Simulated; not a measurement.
EuZn2Sb2:

```xyz
5
Lattice="4.5109 0.0000 0.0000 -2.2554 3.9065 0.0000 0.0000 0.0000 7.5225" Properties=species:S:1:pos:R:3 pbc="T T T"
Eu    0.0000    0.0000    0.0000
Sb    0.0000    2.6043    2.0117
Sb    2.2554    1.3022    5.5108
Zn    0.0000    2.6043    4.8031
Zn    2.2554    1.3022    2.7194
```

The cell is a database's computed one.

- Program: an electronic-structure code
- Task: relaxation of cell and atoms
- Functional: PBE
- Dispersion: D4
- Potentials or basis: built-in PAW
- Cutoff: 420 eV (not typed: the program's choice for these potentials)
- k mesh: 7 × 7 × 4
- Occupations: fermi-dirac, width 0.05 eV
- Spin: collinear spin, ferromagnetic start
- Starting moments: [7.0, 0.0, 0.0, 0.0, 0.0] μB

At the start: volume 26.51 Å³/atom.

How do energy, volume and symmetry change on relaxing?

It ends after 6 steps and the volume is 25.55 Å³/atom (-3.6 %); space group P-3m1 (No. 164, to 0.05 Å); moment 6.94 μB per cell.

Step by step:
| step | energy change (eV) | largest force (eV/Å) | volume (Å³) |
| --- | --- | --- | --- |
| 1 | 0.0000 | 0.1553 | 132.56 |
| 2 | -0.0338 | 0.1302 | 126.89 |
| 3 | -0.0380 | 0.0577 | 127.57 |
| 4 | -0.0389 | 0.0143 | 127.88 |
| 5 | -0.0391 | 0.0053 | 127.73 |
| 6 | -0.0371 | 0.0050 | 127.73 |

Final structure:
```
CELL_PARAMETERS angstrom
4.50030 0.00000 0.00000
-2.25015 3.89737 0.00000
0.00000 0.00000 7.28266
ATOMIC_POSITIONS crystal
Eu 0.00000 0.00000 0.00000
Sb 0.33333 0.66667 0.26151
Sb 0.66667 0.33333 0.73849
Zn 0.33333 0.66667 0.64075
Zn 0.66667 0.33333 0.35925
```

Caveat: the plane-wave basis is chosen anew once the cell has moved, so the energies of steps on either side of that aren't comparable; a cell with one magnetic atom can't hold antiferromagnetic order, which such compounds often take; without U or exact exchange the f levels are misplaced, which can shift volumes.

Run time: the PBE+D4 cell relaxation behind this (5 atoms in its input) took 56 s of wall time on 2 threads of Intel Xeon 6975P-C (Granite Rapids), with a peak memory of 0.67 GiB. The command was `dft run input.yaml --threads 2 --pin off --max-ram 5632MiB --backend cpu --events-out ev --progress --plain --runs-dir out`. The host was shared, and the program was a development build.
